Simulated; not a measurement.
## ZrS: do energies and stresses tell the same story?

All numbers below come from DFT PBEsol, scalar-relativistic, plane waves, PAW.

Plane waves to 420 eV, a k mesh through Γ of 14×14×14 on the computed 2-atom cell and Gaussian smearing (0.10 eV); no spin polarisation.

Relaxed cell: Fm-3m, a = 5.166 Å, b = 5.166 Å, c = 5.166 Å, α = 90.00°, β = 90.00°, γ = 90.00°, 2 atoms in the primitive cell. Whether it is the stable form of this composition wasn't checked.

Energies at zero smearing and pressures from the stress tensor, at volumes with shape and atoms relaxed:
| V (Å³/atom) | E − E(first) (meV/atom) | P (GPa) |
| --- | --- | --- |
| 15.167 | 0.00 | 25.08 |
| 15.684 | -67.79 | 17.19 |
| 16.201 | -112.10 | 10.50 |
| 16.718 | -136.49 | 4.82 |
| 17.235 | -143.97 | -0.01 |
| 17.752 | -137.07 | -4.11 |
| 18.269 | -117.98 | -7.59 |
| 18.958 | -76.71 | -11.41 |

Question: Check P = −dE/dV between neighbouring volumes, and get the bulk modulus from the pressures alone.

Answer: With 1 eV/Å³ = 160.2 GPa:
| middle V (Å³/atom) | −ΔE/ΔV (GPa) | mean P (GPa) |
| --- | --- | --- |
| 15.425 | 21.006 | 21.138 |
| 15.942 | 13.730 | 13.847 |
| 16.459 | 7.559 | 7.658 |
| 16.976 | 2.316 | 2.403 |
| 17.494 | -2.137 | -2.060 |
| 18.011 | -5.917 | -5.848 |
| 18.614 | -9.590 | -9.499 |

The two differ by 0.13 GPa at most. The mean of two end pressures misses the average over a step by about ΔV² P″/12, up to 0.11 GPa here; with that taken off 0.03 GPa remains. The stress is the derivative of the free energy, not of the energy at zero smearing, and with free energies 0.00 GPa remains. Around V = 17.235 Å³/atom, the two neighbours give B = −V ΔP/ΔV = 17.235 × 8.93 / 1.034 = 148.8 GPa, against B0 = 148.0 GPa from the Birch–Murnaghan fit of the energies.

Wall time of the runs with 2 atoms in the input, where recorded: PBEsol single point (5 runs), 4.7 to 29 s each on one thread of Intel Xeon Platinum 8259CL (Skylake/Cascade Lake); PBEsol cell relaxation, 8.6 s on one thread of Intel Xeon 6975P-C (Granite Rapids). Launch command: `dft run input.yaml --threads 1 --pin off --max-ram 2560MiB --backend cpu --events-out ev --progress --plain --runs-dir out`. Each time covers all that its run computed. The hosts were shared, so the times are rough. The program was a development build.
